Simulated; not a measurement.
# Ge$_{2}$Pt: vacancy hop by nudged elastic band

input.yaml:

```yaml
crystal:
  lattice:
    - [6.165394, 0.0, 0.0]
    - [0.0, 11.499052, 0.0]
    - [0.0, 0.0, 5.798276]
  atoms:
    - { symbol: Pt, position: [5.164e-05, -0.00166858, -0.00218192] }
    - { symbol: Pt, position: [0.50356881, 0.25111398, 0.2503366] }
    - { symbol: Ge, position: [0.62786299, 0.08554476, -0.00324344] }
    - { symbol: Ge, position: [0.37240317, 0.41456326, 0.00635106] }
    - { symbol: Ge, position: [0.12760773, 0.16443625, 0.24950404] }
    - { symbol: Ge, position: [0.87517941, 0.33631607, 0.25135987] }
    - { symbol: Pt, position: [1.873e-05, 0.00253379, 0.49866919] }
    - { symbol: Pt, position: [0.50276504, 0.24890914, 0.74604502] }
    - { symbol: Ge, position: [0.62050316, 0.08688901, 0.49849035] }
    - { symbol: Ge, position: [0.37120029, 0.418634, 0.49930506] }
    - { symbol: Ge, position: [0.12891734, 0.16422015, 0.75687326] }
    - { symbol: Ge, position: [0.87904939, 0.33489592, 0.74588816] }
    - { symbol: Pt, position: [-0.00102518, 0.50009991, -0.00049467] }
    - { symbol: Pt, position: [0.50024497, 0.74901056, 0.25306961] }
    - { symbol: Ge, position: [0.62325489, 0.58481792, 0.00247195] }
    - { symbol: Ge, position: [0.37317147, 0.91638823, -0.00616397] }
    - { symbol: Ge, position: [0.12382386, 0.66386262, 0.24611802] }
    - { symbol: Ge, position: [0.8727642, 0.83566612, 0.25165241] }
    - { symbol: Pt, position: [-0.00101933, 0.50311042, 0.49495633] }
    - { symbol: Pt, position: [0.49968612, 0.74574648, 0.74848252] }
    - { symbol: Ge, position: [0.62527865, 0.58433034, 0.49879779] }
    - { symbol: Ge, position: [0.37463431, 0.91432701, 0.5010904] }
    - { symbol: Ge, position: [0.12462881, 0.66296311, 0.74596072] }
kpoints:
  mp_grid: { grid: [2, 2, 3] }
magnetization:
  spin_polarized: false
scf:
  occupations: { method: gaussian, width: 0.1 }
hamiltonian:
  pseudopotentials: { kind: paw }
  xc: pbe
basis:
  ecutwfc: 420
neb:
  images: 3
  relax_end_points: true
  climbing: true
  f_tol: 0.1
  max_iterations: 40
  order_check: false
  final_atoms:
    - { symbol: Pt, position: [5.164e-05, -0.00166858, -0.00218192] }
    - { symbol: Pt, position: [0.50356881, 0.25111398, 0.2503366] }
    - { symbol: Ge, position: [0.62786299, 0.08554476, -0.00324344] }
    - { symbol: Ge, position: [0.37240317, 0.41456326, 0.00635106] }
    - { symbol: Ge, position: [0.12760773, 0.16443625, 0.24950404] }
    - { symbol: Ge, position: [0.87517941, 0.33631607, 0.25135987] }
    - { symbol: Pt, position: [1.873e-05, 0.00253379, 0.49866919] }
    - { symbol: Pt, position: [0.50276504, 0.24890914, 0.74604502] }
    - { symbol: Ge, position: [0.62050316, 0.08688901, 0.49849035] }
    - { symbol: Ge, position: [0.37120029, 0.418634, 0.49930506] }
    - { symbol: Ge, position: [0.12891734, 0.16422015, 0.75687326] }
    - { symbol: Ge, position: [0.87904939, 0.33489592, 0.74588816] }
    - { symbol: Pt, position: [-0.00102518, 0.50009991, -0.00049467] }
    - { symbol: Pt, position: [0.50024497, 0.74901056, 0.25306961] }
    - { symbol: Ge, position: [0.62325489, 0.58481792, 0.00247195] }
    - { symbol: Ge, position: [0.37317147, 0.91638823, -0.00616397] }
    - { symbol: Ge, position: [0.12382386, 0.66386262, 0.24611802] }
    - { symbol: Ge, position: [0.8727642, 0.83566612, 0.25165241] }
    - { symbol: Pt, position: [-0.00101933, 0.50311042, 0.49495633] }
    - { symbol: Pt, position: [0.49968612, 0.74574648, 0.74848252] }
    - { symbol: Ge, position: [0.62527865, 0.58433034, 0.49879779] }
    - { symbol: Ge, position: [0.37463431, 0.91432701, 0.5010904] }
    - { symbol: Ge, position: [-0.12445931, 0.83298778, 0.74934265] }
```

Run with:

```bash
dft run input.yaml --threads 4 --pin off --max-ram 8192MiB --backend cpu --events-out ev --progress --plain --runs-dir out
```

Origin of the cell: a database entry, scaled a little.

The cell is 1×2×2 cells of Ge2Pt with one Ge taken out; atom 23 (Ge) hops into the empty site, 2.49 Å away before the end points are relaxed. All atoms were shaken by about 0.02 Å first.

Output (shortened):

```
SCF iter   1: F=—  HF=-164614.229188 eV  Δρ=4.28e-3  dr2=1.60e-1  defer=129
SCF iter   2: F=—  HF=-164614.217120 eV  Δρ=1.97e-3  dr2=3.42e-2  defer=135
SCF iter   3: F=—  HF=-164614.211849 eV  Δρ=8.07e-4  dr2=5.40e-3  defer=135
[… 3 lines left out …]
SCF iter   7: F=—  HF=-164614.210707 eV  Δρ=1.09e-5  dr2=6.63e-7  defer=135
SCF iter   8: F=—  HF=-164614.210707 eV  Δρ=5.50e-6  dr2=1.70e-7
SCF iter   9: F=-164614.210707 eV  HF=-164614.210707 eV  Δρ=2.81e-6  dr2=3.83e-8
NEB iter   1: max|band force component| = 1.599e-1 eV/Å  barrier→ = 0.0744 eV  barrier← = 0.0744 eV  CI = image 2  Δτ_max = 0.0352 Å  (56 SCF iters)
NEB iter   2: max|band force component| = 1.025e-1 eV/Å  barrier→ = 0.0713 eV  barrier← = 0.0713 eV  CI = image 2  Δτ_max = 0.0449 Å  (21 SCF iters)
NEB iter   3: max|band force component| = 3.787e-2 eV/Å  barrier→ = 0.0712 eV  barrier← = 0.0712 eV  CI = image 2  Δτ_max = 0.0000 Å  (22 SCF iters)
--- NEB band (5 images, 3 band iterations, 99 SCF iterations, 118 more in tests of the images' electronic states and relaxations of end points) ---
  forward barrier  = 0.071156 eV
  backward barrier = 0.071150 eV
  lagrangian_above_aufbau_ev (what the smearing adds, to first order; not taken off the barriers): saddle image -0.027469 eV, end points -0.022437 and -0.022381 eV
  climbing image's point = of an order that was not read
  energies are F+E_penalty+E_count in eV, relative to image 0
  image     s (Å)  Δ vs image 0  max|band force component| (eV/Å)
      0    0.0000      0.000000                                 —
      1    0.3112      0.026977                          3.787e-2
  *   2    0.6219      0.071156                          2.897e-3
      3    0.9334      0.026813                          3.641e-2
      4    1.2455      0.000006                                 —
```

The converged band:

```tsv
image	path over all atoms (Å)	ΔF (eV)	Ge x	y	z (Å)
0	0.00	0.000	0.40	8.15	4.34
1	0.31	0.027	0.20	8.41	4.34
2	0.62	0.071	0.00	8.62	4.34
3	0.93	0.027	-0.21	8.84	4.35
4	1.25	0.000	-0.40	9.10	4.35
```

Highest image (2), forces in eV/Å:

```xyz
23
Lattice="6.165 0.000 0.000 0.000 11.499 0.000 0.000 0.000 5.798" Properties=species:S:1:pos:R:3:forces:R:3 pbc="T T T" image=2
Pt   -0.012   -0.032   -0.014   -0.002    0.000    0.001
Pt    3.083    2.875    1.446    0.000    0.001    0.000
Ge    3.862    0.920   -0.021    0.002   -0.003    0.001
Ge    2.303    4.831   -0.021   -0.002    0.003    0.001
Ge    0.783    1.894    1.446   -0.002   -0.002    0.000
Ge    5.383    3.857    1.446    0.002    0.002    0.000
Pt   -0.012   -0.032    2.905   -0.002    0.000   -0.001
Pt    3.082    2.876    4.345    0.000   -0.001    0.000
Ge    3.862    0.920    2.913    0.002   -0.003   -0.001
Ge    2.303    4.831    2.912   -0.002    0.003   -0.001
Ge    0.784    1.913    4.345   -0.002    0.001    0.000
Ge    5.381    3.838    4.345    0.003   -0.001    0.000
Pt    0.012    5.783   -0.014    0.002    0.000    0.001
Pt    3.083    8.625    1.446    0.000    0.000    0.000
Ge    3.900    6.741   -0.014    0.000    0.000   -0.001
Ge    2.265   10.509   -0.014    0.000    0.000   -0.001
Ge    0.808    7.688    1.446    0.000   -0.003    0.000
Ge    5.357    9.563    1.446    0.000    0.003    0.000
Pt    0.012    5.783    2.905    0.002    0.000   -0.001
Pt    3.083    8.625    4.345    0.001    0.000    0.000
Ge    3.900    6.741    2.906    0.000    0.000    0.001
Ge    2.265   10.509    2.906    0.000    0.000    0.001
Ge    0.000    8.624    4.345   -0.001   -0.001    0.000
```

Barrier of this path: 0.07 eV forwards, 0.07 eV backwards, after 3 band iterations.

Caveats: no moments, though an odd count or open d shells may carry them; no spin-orbit coupling, though heavy elements are present; the k mesh is coarse if the cell is a metal; a small cell with a neutral vacancy and no spin, whose shape can make like sites unlike; the cell is held at a rescaled volume, and strain moves barriers; the hop was drawn among near neighbours and need not be the easiest path; few images and a loose tolerance, and neither the top nor the ends were tested for their order; the end points came close together.

The run took 550 s of wall time on 4 CPU thread(s) of a shared host, from the program's own first density.
